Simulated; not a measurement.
The system is AlN.

```
Al N
1.0
     0.00000    2.18399    2.18399
     2.18399    0.00000    2.18399
     2.18399    2.18399    0.00000
Al N
1 1
Direct
  0.00000 0.00000 0.00000
  0.25000 0.25000 0.25000
```

Measurements of this composition are mostly on another form, of space group No. 186.

Base run:

| Item | Value |
| --- | --- |
| Program | unnamed code |
| Functional | r2SCAN |
| Potentials or basis | all-electron LAPW, scalar-relativistic |
| Cutoff | 378 eV |
| Density cutoff | 1511 eV |
| Basis error allowed | 0.001 eV/atom |
| k mesh | 10 × 10 × 10 |
| Occupations | fermi-dirac, width 0.05 eV |
| Spin | no spin polarisation |

Its results: band gap on the k mesh 3.94 eV, indirect (least direct gap 4.88 eV); pressure 0.3 GPa.

Q: After a change of settings the same cell gave: band gap on the k mesh 3.35 eV, indirect (least direct gap 4.21 eV); pressure 7.5 GPa. Which change was it?
A. functional from r2SCAN to RPBE
B. functional from r2SCAN to PBEsol
C. functional from r2SCAN to revPBE
D. functional from r2SCAN to PBE

A: C.

r2SCAN gives the wider gap, since meta-GGAs in the generalised Kohn-Sham scheme recover part of the derivative discontinuity.

Not every run made on this cell is shown here.

Cost: 6 timed runs behind this (inputs of 2 atoms) took 3.2 to 19 s of wall time each (median 11 s), on one thread of various AMD EPYC, Arm Neoverse and Intel Xeon processors. Among them: PBEsol band structure, 3.2 s; revPBE band structure, 19 s. This isn't a like-for-like benchmark. The hosts were shared, so the times are rough. The program was a development build.
